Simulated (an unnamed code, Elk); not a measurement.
# Bonding profile in LaHg

```yaml
crystal:
  lattice:
    - [3.89794, 0.00000, 0.00000]
    - [0.00000, 3.89794, 0.00000]
    - [0.00000, 0.00000, 3.89794]
  atoms:
    - { symbol: La, position: [0.50000, 0.50000, 0.50000] }
    - { symbol: Hg, position: [0.00000, 0.00000, 0.00000] }
```

Atom numbers follow the list: La1, Hg2.

The conventional cell has a = 3.898 Å, b = 3.898 Å, c = 3.898 Å, α = 90.00°, β = 90.00°, γ = 90.00°. Around La (atom 1) lie 8 Hg at 3.38 Å. Hg (atom 2) has 8 La at 3.38 Å as nearest neighbours.

Structure from Materials Project entry mp-734 (possibly hypothetical), not relaxed further.

No spin–orbit coupling, which matters for the heavy atoms here.

Computed with Elk 11.2.3 with local patches, DFT, PBE, all-electron APW+lo, Dirac cores, scalar-relativistic bands.

Sampling and basis: a Γ-centred 8×8×8 k mesh, Fermi–Dirac smearing of 0.0816 eV, R·Kmax = 8 on the mean sphere radius, lmax = 10, no spin polarisation; local orbitals for empty d or f shells were added to the species files; the unnamed code's LAPW agrees with Elk's plain run of this crystal in finding no gap (where the two part, Elk's levels and gaps are left out).

The line runs from the nucleus of Hg2 to its nearest neighbour, La1 or a periodic image of it, 3.376 Å away.

Sphere radii: La 2.80, Hg 2.80 bohr.

The ELF can kink where the line crosses a sphere's surface.

Rows next to the minimum are withheld:

```csv
x (Å),density (e/Å³),ELF
0.114,1040,0.39
0.343,43.7,0.33
0.572,8.52,0.65
0.801,2.17,0.49
1.030,0.693,0.35
1.259,0.3,0.32
2.174,0.37,0.44
2.403,0.935,0.72
2.632,2.2,0.47
2.861,8.62,0.39
3.090,60.8,0.57
```

Q: Where is the density lowest on the line, and how low?

A: 0.14 e/Å³, about 1.72 Å from Hg2, where the ELF is 0.14.

Wall-clock times with 2 atoms in the input: unnamed code, 24 s on one thread of Arm Neoverse V2. Each time covers all that its run computed. The hosts were shared, and the unnamed code was a development build.
